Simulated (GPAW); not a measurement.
Crystal: TiRh3.

```
CELL_PARAMETERS angstrom
3.82200 0.00000 0.00000
0.00000 3.82200 0.00000
0.00000 0.00000 3.82200
ATOMIC_POSITIONS crystal
Rh 0.50000 0.50000 0.00000
Rh 0.50000 0.00000 0.50000
Rh 0.00000 0.50000 0.50000
Ti 0.00000 0.00000 0.00000
```

Base run:

```yaml
Program: GPAW 26.7.0
Functional: PBEsol
Potentials_or_basis: PAW data sets generated in the run's folder for this functional
Cutoff: 600 eV
Basis: pw
k_mesh: 7 × 7 × 7
Occupations: fermi-dirac, width 0.05 eV
Spin: no spin polarisation
```

Its results: pressure -2.8 GPa.

Q: The run is repeated on the same cell with these changes: functional from PBEsol to LDA; potentials or basis from PAW data sets generated in the run's folder for this functional to the program's PAW data sets (release 1.2.1) made for this functional. What comes out?

A: Pressure -9.1 GPa.

Wall time of the runs with 4 atoms in the input: LDA band structure, 3.4 min; PBEsol band structure, 3.5 min. They ran on one thread of Arm Neoverse V1. This isn't a like-for-like benchmark. The hosts were shared, so the times are rough.
